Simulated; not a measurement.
Rb2Te (Fm-3m) from a database of computed structures, relaxed with r2SCAN: it is cubic, Fm-3m (No. 225); a = 8.552 Å in the conventional setting, 52.13 Å³ an atom. Rb is surrounded by 4 Te at 3.70 Å; Te is surrounded by 8 Rb at 3.70 Å. The primitive cell holds 3 atoms in 156.38 Å³. Calculated for a static, non-magnetic cell.

Computed values: PBE gives a gap of 1.91 eV and PBE0 (25 % exact exchange) 3.33 eV; one over PBE's mean ε∞ is 0.290. HSE06+SOC (4×4×4) gives a least gap of 2.46 eV and a least direct gap of 2.64 eV. In PBE's bands the lowest conduction level rises by 0.067 eV from Γ to the point 0.0735 1/Å along Γ–X; the direct gap at Γ is 2.12 eV. r2SCAN's ε∞ is 3.20.

Problem. What is the density?

Solution. The cell holds 2 Rb, 1 Te: M = 2×85.468 + 1×127.600 = 298.54 u in V = 156.38 Å³. ρ = 1.66054 × M/V = 1.66054 × 298.54/156.38 = 3.170 g/cm³, for the static r2SCAN lattice.

Problem. Taking the gap as linear in the share of unscreened exchange, estimate the gap of the hybrid whose share is 1/ε∞.

Solution. The slope is (3.33 − 1.91)/0.25 = 5.68 eV per unit share, so E_g ≈ 1.91 + 5.68 × 0.290 = 3.56 eV. The run with that share gives 3.56 eV (4×4×4 mesh), 0.00 eV from the straight line.

Problem. At what wavelength does absorption set in by HSE06+SOC, excitons left aside?

Solution. λ = 1239.84 eV nm/E: 504 nm for the least gap, where it needs phonons and is weak, and 470 nm for direct transitions. The direct edge lies in the visible range.

Problem. Estimate the electron mass at Γ from the rise of PBE's conduction level.

Solution. A parabola gives m*/mₑ = (ħ²/2mₑ) k²/ΔE = 3.810 × 0.0735²/0.067 = 0.307. The band flattens away from Γ; with E(1 + E/E_g) = ħ²k²/2m* the mass at the edge is 0.307/(1 + 0.067/2.12) = 0.298 (1/E_g is only a rough value for the bending). It is PBE's mass, and a gap that is too small makes it too light.

Problem. What refractive index and reflectivity at normal incidence follow, below the gap and above the phonons?

Solution. n = √3.20 = 1.789; R = ((n − 1)/(n + 1))² = (0.789/2.789)² = 8.0 % a face.

Only the levels marked +SOC include spin-orbit coupling.

The meshes of the hybrids are coarse, so their gaps aren't converged to the digits shown.

Timing: 9 timed runs behind this (inputs of 3 atoms) took 1.8 s to 8.7 min of wall time each (median 25 s), on 2 threads of Arm Neoverse V2. Among them: PBE band structure, 3.2 s; PBE relaxation, 4.8 s; r2SCAN relaxation, 12 s; PBE0 single point, 61 s. Launch command: `dft run input.yaml --threads 2 --pin off --max-ram 2211MiB --backend cpu --events-out ev --progress --plain --runs-dir out`. This isn't a like-for-like benchmark. The hosts were shared with other jobs. The program was a development build.
